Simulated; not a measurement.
Crystal: MnS.

```xyz
2
Lattice="0.0000 2.4735 2.4735 2.4735 0.0000 2.4735 2.4735 2.4735 0.0000" Properties=species:S:1:pos:R:3 pbc="T T T"
Mn    0.0000    0.0000    0.0000
S     3.7102    3.7102    3.7102
```

The cell is a database's computed one.

```yaml
Program: an electronic-structure code
Task: relaxation of cell and atoms
Functional: PBEsol
Potentials_or_basis: built-in PAW
Cutoff: "420 eV (not typed: the program's choice for these potentials)"
k_mesh: 9 × 9 × 9
Occupations: fermi-dirac, width 0.05 eV
Spin: collinear spin, ferromagnetic start
Starting_moments: "[4.0, 0.0] μB"
Hubbard_terms: Mn d U = 4 eV
```

At the start: volume 15.13 Å³/atom.

Where does the relaxation end?

It ends after 11 steps and the volume is 22.74 Å³/atom (+50.3 %); space group F-43m (No. 216, to 0.05 Å); moment 5.00 μB per cell.

Step by step:
```
step  energy change (eV)  largest force (eV/Å)  volume (Å³)
   1              0.0000                0.0000        30.27
   2             -1.1164                0.0000        34.91
   3             -1.7088                0.0000        40.01
   4             -1.8334                0.0000        43.55
   5             -1.8375                0.0000        44.42
   6             -1.8375                0.0000        44.38
   7             -1.8774                0.0000        44.38
   8             -1.8826                0.0000        45.25
   9             -1.8828                0.0000        45.48
  10             -1.8830                0.0000        45.48
  11             -1.8830                0.0000        45.48
```

Final structure:
```xyz
2
Lattice="0.0000 2.8332 2.8332 2.8332 0.0000 2.8332 2.8332 2.8332 0.0000" Properties=species:S:1:pos:R:3 pbc="T T T"
Mn    0.0000    0.0000    0.0000
S     4.2498    4.2498    4.2498
```

Caveat: the magnetic or orbital state may not be the lowest; the electronic state changed during the relaxation; the volume moved by over 15 %; the plane-wave basis is chosen anew once the cell has moved, so the energies of steps on either side of that aren't comparable; a cell with one magnetic atom can't hold antiferromagnetic order, which such compounds often take; the PAW data sets come from PBE, with cores solved anew for the run's functional, which leaves a small shift of forces and pressure.

Time and hardware: the PBEsol+U cell relaxation behind this (2 atoms in its input) took 33 s of wall time on 2 threads of Arm Neoverse V1, with a peak memory of 0.38 GiB. Launch command: `dft run input.yaml --threads 2 --pin off --max-ram 5632MiB --backend cpu --events-out ev --progress --plain --runs-dir out`. The host was shared, so the time is rough. The program was a development build.
